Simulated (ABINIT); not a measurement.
# SnS2 (Berndtite-2T) (P-3m1) in ABINIT: single point with LDA

Aim: the single point of SnS2 (Berndtite-2T) with LDA.

All numbers are computed with ABINIT 10.8.3 (patched build); they aren't measurements. Logs are shortened: lines on timing, memory, paths and dates and some standing lists are left out, and cuts for length are marked. The log counts tension as positive stress, the text compression.

## Step 1: The crystal as given

The structure is trigonal, space group P-3m1 (No. 164). The conventional cell has a = 3.639 Å, b = 3.639 Å, c = 5.868 Å, α = 90.00°, β = 90.00°, γ = 120.00°. Sn (site symmetry -3m) has 6 S at 2.56 Å as nearest neighbours. S (site symmetry 3m) is surrounded by 3 Sn at 2.56 Å.

## Step 2: Single point, LDA

Input file run.abi:

```
# Pseudopotentials
pp_dirpath "./"
pseudos "Sn.upf, S.upf"

# Structure
acell 3*1.0 Angstrom
rprim
     3.6390000000     0.0000000000     0.0000000000
    -1.8195000000     3.1514664444     0.0000000000
     0.0000000000     0.0000000000     5.8680000000
ntypat 2
znucl 50 16
natom 3
typat 1 2 2
xred
     0.0000000000     0.0000000000     0.0000000000
     0.6666666667     0.3333333333     0.7500000000
     0.3333333333     0.6666666667     0.2500000000

# Plane-wave basis
ecut 32.0

# k points
kptopt 1
ngkpt 6 6 4
nshiftk 1
shiftk 0.0 0.0 0.0

# Exchange and correlation
ixc 7

# Bands and occupations
nband 17
occopt 3
tsmear 0.05 eV

# SCF cycle
nstep 100
tolvrs 1.0e-10

# Output
iomode 3
prtwf 0
prtden 0
prteig 0
prtebands 0
enunit 1
```

Potentials or basis: PseudoDojo NC SR LDA v0.4.1 standard.

Launch:

```console
> abinit run.abi > log 2>&1
```

run.abo:

```text
.Version 10.8.3 of ABINIT
 Symmetries : space group P-3 m 1 (#164); Bravais hP (primitive hexag.)
================================================================================
 Values of the parameters that define the memory need of the present run
     intxc =       0    ionmov =       0      iscf =       7    lmnmax =       6
     lnmax =       6     mgfft =      60  mpssoang =       3    mqgrid =    3001
     natom =       3  nloc_mem =       1    nspden =       1   nspinor =       1
    nsppol =       1      nsym =      12    n1xccc =    2501    ntypat =       2
    occopt =       3   xclevel =       1
       mpw =        3944          nfft =       77760          nkpt =          24
================================================================================
================================================================================

--------------------------------------------------------------------------------
------------- Echo of variables that govern the present computation ------------
--------------------------------------------------------------------------------
 -outvars: echo values of preprocessed input variables --------
            acell      1.8897261259E+00  1.8897261259E+00  1.8897261259E+00 Bohr
              amu      1.18710000E+02  3.20660000E+01
             ecut      3.20000000E+01 Hartree
           enunit           1
              ixc           7
         kptrlatt        6    0    0      0    6    0      0    0    4
          kptrlen      4.12602802E+01
            natom           3
            nband          17
            ngfft          36      36      60
             nkpt          24
            nstep         100
             nsym          12
           ntypat           2
           occopt           3
           prtden           0
        prtebands           0
           prteig           0
            prtwf           0
            rprim      3.6390000000E+00  0.0000000000E+00  0.0000000000E+00
                      -1.8195000000E+00  3.1514664444E+00  0.0000000000E+00
                       0.0000000000E+00  0.0000000000E+00  5.8680000000E+00
          spgroup         164
           tolvrs      1.00000000E-10
           tsmear      1.83746611E-03 Hartree
            typat      1  2  2
           xangst      0.0000000000E+00  0.0000000000E+00  0.0000000000E+00
                       1.8195000000E+00  1.0504888148E+00  4.4010000000E+00
                      -3.0233691574E-16  2.1009776296E+00  1.4670000000E+00
            xcart      0.0000000000E+00  0.0000000000E+00  0.0000000000E+00
                       3.4383566861E+00  1.9851361583E+00  8.3166846801E+00
                      -5.7133396851E-16  3.9702723166E+00  2.7722282267E+00
             xred      0.0000000000E+00  0.0000000000E+00  0.0000000000E+00
                       6.6666666667E-01  3.3333333333E-01  7.5000000000E-01
                       3.3333333333E-01  6.6666666667E-01  2.5000000000E-01
            znucl       50.00000   16.00000

================================================================================

 chkinp: Checking input parameters for consistency.

================================================================================
== DATASET  1 ==================================================================

--- !DatasetInfo
iteration_state: {dtset: 1, }
dimensions: {natom: 3, nkpt: 24, mband: 17, nsppol: 1, nspinor: 1, nspden: 1, mpw: 3944, }
cutoff_energies: {ecut:  32.0, pawecutdg:  -1.0, }
electrons: {nelect:   2.60000000E+01, charge:   0.00000000E+00, occopt:   3.00000000E+00, tsmear:   1.83746611E-03, }
meta: {optdriver: 0, ionmov: 0, optcell: 0, iscf: 7, paral_kgb: 0, }
...

 Exchange-correlation functional for the present dataset will be:
  LDA: Perdew-Wang 92 LSD fit to Ceperley-Alder data - ixc=7
  J.P.Perdew and Y.Wang, PRB 45, 13244 (1992)

 Real(R)+Recip(G) space primitive vectors, cartesian coordinates (Bohr,Bohr^-1):
 R(1)=  6.8767134  0.0000000  0.0000000  G(1)=  0.1454183  0.0839573  0.0000000
 R(2)= -3.4383567  5.9554085  0.0000000  G(2)=  0.0000000  0.1679146  0.0000000
 R(3)=  0.0000000  0.0000000 11.0889129  G(3)=  0.0000000  0.0000000  0.0901802
 Unit cell volume ucvol=  4.5413131E+02 bohr^3
 Angles (23,13,12)=  9.00000000E+01  9.00000000E+01  1.20000000E+02 degrees

 getcut: wavevector=  0.0000  0.0000  0.0000  ngfft=  36  36  60
         ecut(hartree)=     32.000   => boxcut(ratio)=   2.05580

--- Pseudopotential description ------------------------------------------------
- pspini: atom type   1  psp file is ./Sn.upf
12 -1012 2 -1 1608                            pspcod,pspxc,lmax,lloc,mmax
     nproj     2     2     2

- pspini: atom type   2  psp file is ./S.upf
12 -1012 2 -1 1132                            pspcod,pspxc,lmax,lloc,mmax
     nproj     2     2     2

   1.29411660E+03                                ecore*ucvol(ha*bohr**3)
--------------------------------------------------------------------------------

================================================================================

--- !BeginCycle
iteration_state: {dtset: 1, }
solver: {iscf: 7, nstep: 100, nline: 4, wfoptalg: 0, }
tolerances: {tolvrs: 1.00E-10, }
...

     iter   Etot(hartree)      deltaE(h)  residm     vres2
 ETOT  1  -100.31695952101    -1.003E+02 4.457E-01 2.185E+02
 ETOT  2  -100.73030394333    -4.133E-01 6.127E-03 5.798E+01
 ETOT  3  -100.73801107295    -7.707E-03 3.332E-03 1.189E-01
 ETOT  4  -100.73803630246    -2.523E-05 2.322E-03 4.066E-03
 ETOT  5  -100.73803785446    -1.552E-06 2.444E-03 5.741E-04
 ETOT  6  -100.73803788763    -3.317E-08 5.813E-04 7.279E-05
 ETOT  7  -100.73803789068    -3.042E-09 3.244E-04 1.093E-06
 ETOT  8  -100.73803789088    -1.998E-10 1.151E-04 3.627E-07
 ETOT  9  -100.73803789091    -3.040E-11 6.026E-05 1.288E-08
 ETOT 10  -100.73803789091    -9.095E-13 6.181E-05 4.436E-11

 At SCF step   10       vres2   =  4.44E-11 < tolvrs=  1.00E-10 =>converged.

 Cartesian components of stress tensor (hartree/bohr^3)
  sigma(1 1)=  3.43730483E-05  sigma(3 2)=  0.00000000E+00
  sigma(2 2)=  3.43730482E-05  sigma(3 1)=  0.00000000E+00
  sigma(3 3)=  4.10653472E-05  sigma(2 1)=  0.00000000E+00

--- !ResultsGS
iteration_state: {dtset: 1, }
comment   : Summary of ground state results
lattice_vectors:
- [  6.8767134,   0.0000000,   0.0000000, ]
- [ -3.4383567,   5.9554085,   0.0000000, ]
- [  0.0000000,   0.0000000,  11.0889129, ]
lattice_lengths: [   6.87671,    6.87671,   11.08891, ]
lattice_angles: [ 90.000,  90.000, 120.000, ] # degrees, (23, 13, 12)
lattice_volume:   4.5413131E+02
convergence: {deltae: -9.095E-13, res2:  4.436E-11, residm:  6.181E-05, diffor: null, }
etotal    :  -1.00738038E+02
entropy   :   0.00000000E+00
fermie    :   1.55363989E-01
cartesian_stress_tensor: # hartree/bohr^3
- [  3.43730483E-05,   0.00000000E+00,   0.00000000E+00, ]
- [  0.00000000E+00,   3.43730482E-05,   0.00000000E+00, ]
- [  0.00000000E+00,   0.00000000E+00,   4.10653472E-05, ]
pressure_GPa:  -1.0769E+00
xred      :
- [  0.0000E+00,   0.0000E+00,   0.0000E+00, Sn]
- [  6.6667E-01,   3.3333E-01,   7.5000E-01,  S]
- [  3.3333E-01,   6.6667E-01,   2.5000E-01,  S]
cartesian_forces: # hartree/bohr
- [  7.83119807E-29,   2.26067216E-28,  -0.00000000E+00, ]
- [  7.83119807E-29,   1.35640329E-28,  -3.03196742E-04, ]
- [ -1.56623961E-28,  -3.61707545E-28,   3.03196742E-04, ]
force_length_stats: {min:   2.39247053E-28, max:   3.03196742E-04, mean:   2.02131161E-04, }
...

 Integrated electronic density in atomic spheres:
 ------------------------------------------------
 Atom  Sphere_radius  Integrated_density
    1        2.00000         10.49506428
    2        2.00000          3.86859107
    3        2.00000          3.86859107
================================================================================

 ----iterations are completed or convergence reached----

 Mean square residual over all n,k,spin=   40.937E-08; max=  61.808E-06
 reduced coordinates (array xred) for    3 atoms
       0.000000000000      0.000000000000      0.000000000000
       0.666666666667      0.333333333333      0.750000000000
       0.333333333333      0.666666666667      0.250000000000
 rms dE/dt=  1.5849E-03; max dE/dt=  3.3621E-03; dE/dt below (all hartree)
    1       0.000000000000      0.000000000000      0.000000000000
    2       0.000000000000      0.000000000000      0.003362122265
    3       0.000000000000      0.000000000000     -0.003362122265

 cartesian coordinates (angstrom) at end:
    1      0.00000000000000     0.00000000000000     0.00000000000000
    2      1.81950000000000     1.05048881480000     4.40100000000000
    3     -0.00000000000000     2.10097762960000     1.46700000000000

 cartesian forces (hartree/bohr) at end:
    1      0.00000000000000     0.00000000000000    -0.00000000000000
    2      0.00000000000000     0.00000000000000    -0.00030319674193
    3     -0.00000000000000    -0.00000000000000     0.00030319674193
 frms,max,avg= 1.4292831E-04 3.0319674E-04   0.000E+00  0.000E+00  0.000E+00 h/b

 cartesian forces (eV/Angstrom) at end:
    1      0.00000000000000     0.00000000000000    -0.00000000000000
    2      0.00000000000000     0.00000000000000    -0.01559100333289
    3     -0.00000000000000    -0.00000000000000     0.01559100333289
 frms,max,avg= 7.3496695E-03 1.5591003E-02   0.000E+00  0.000E+00  0.000E+00 e/A
 length scales=  1.889726125908  1.889726125908  1.889726125908 bohr
              =  1.000000000000  1.000000000000  1.000000000000 angstroms
 Fermi (or HOMO) energy (eV) =   4.22767   Average Vxc (eV)= -10.20333
 Eigenvalues (   eV  ) for nkpt=  24  k points:
 kpt#   1, nband= 17, wtk=  0.00694, kpt=  0.0000  0.0000  0.0000 (reduced coord)
 -17.32023  -17.32023  -17.26754  -17.24139  -17.24139  -10.31699   -8.16660   -2.18619
   2.92981    2.92981    3.21866    3.21866    3.60714    5.31402    7.05301    8.86390
   8.86390
 prteigrs : prtvol=0 or 1, do not print more k-points.

--- !EnergyTerms
iteration_state     : {dtset: 1, }
comment             : Components of total free energy in Hartree
kinetic             :  5.48648173816451E+01
hartree             :  2.82122264099444E+01
xc                  : -2.80782950064024E+01
Ewald energy        : -5.87863436535504E+01
psp_core            :  2.84965285127803E+00
local_psp           : -8.04010341334190E+01
non_local_psp       : -1.93990617270653E+01
internal            : -1.00738037877570E+02
'-kT*entropy'       : -1.33377361458902E-08
total_energy        : -1.00738037890907E+02
total_energy_eV     : -2.74122165871175E+03
band_energy         : -7.19396558277609E+00
...

 Cartesian components of stress tensor (hartree/bohr^3)
  sigma(1 1)=  3.43730483E-05  sigma(3 2)=  0.00000000E+00
  sigma(2 2)=  3.43730482E-05  sigma(3 1)=  0.00000000E+00
  sigma(3 3)=  4.10653472E-05  sigma(2 1)=  0.00000000E+00

-Cartesian components of stress tensor (GPa)         [Pressure= -1.0769E+00 GPa]
- sigma(1 1)=  1.01129000E+00  sigma(3 2)=  0.00000000E+00
- sigma(2 2)=  1.01128999E+00  sigma(3 1)=  0.00000000E+00
- sigma(3 3)=  1.20818423E+00  sigma(2 1)=  0.00000000E+00

== END DATASET(S) ==============================================================
================================================================================

 -outvars: echo values of variables after computation  --------
            acell      1.8897261259E+00  1.8897261259E+00  1.8897261259E+00 Bohr
           etotal     -1.0073803789E+02
            fcart      7.8311980664E-29  2.2606721558E-28 -0.0000000000E+00
                       7.8311980664E-29  1.3564032935E-28 -3.0319674193E-04
                      -1.5662396133E-28 -3.6170754493E-28  3.0319674193E-04
            rprim      3.6390000000E+00  0.0000000000E+00  0.0000000000E+00
                      -1.8195000000E+00  3.1514664444E+00  0.0000000000E+00
                       0.0000000000E+00  0.0000000000E+00  5.8680000000E+00
           strten      3.4373048284E-05  3.4373048170E-05  4.1065347223E-05
                       0.0000000000E+00  0.0000000000E+00  0.0000000000E+00
           xangst      0.0000000000E+00  0.0000000000E+00  0.0000000000E+00
                       1.8195000000E+00  1.0504888148E+00  4.4010000000E+00
                      -3.0233691574E-16  2.1009776296E+00  1.4670000000E+00
             xred      0.0000000000E+00  0.0000000000E+00  0.0000000000E+00
                       6.6666666667E-01  3.3333333333E-01  7.5000000000E-01
                       3.3333333333E-01  6.6666666667E-01  2.5000000000E-01
 Calculation completed.
```

It took 47 s on 1 thread of Arm Neoverse V1, shared host; peak memory 0.09 GiB.

Results:

| Item | Value |
| --- | --- |
| Free energy | -2741.2217 eV |
| Largest force | 0.016 eV/Å |
| Band gap on the k mesh | 1.27 eV, indirect (least direct gap 1.71 eV) |
| Valence electrons inside the program's atomic spheres | Sn 10.50; S 3.87 |

Forces on the atoms (eV/Å):
```
Sn   0.000  0.000  0.000
S    0.000  0.000 -0.016
S    0.000  0.000  0.016
```

Levels at points of the mesh, in eV from the valence-band top:
```csv
k point,band 11,band 12,band 13,band 14,band 15,band 16
"(0.00, 0.00, 0.00)",-0.39,-0.39,0.00,1.71,3.45,5.26
"(0.50, 0.00, 0.00)",-2.63,-1.12,-0.32,1.55,4.27,5.73
"(0.00, 0.00, 0.50)",-0.77,-0.24,-0.24,2.94,3.52,4.99
"(0.50, 0.00, 0.50)",-1.86,-0.79,-0.68,1.31,4.49,5.32
```

Caveat: the cutoff is too short for stress, so the log's stress isn't used; spin-orbit coupling is left out, which moves the levels of the heavy elements.
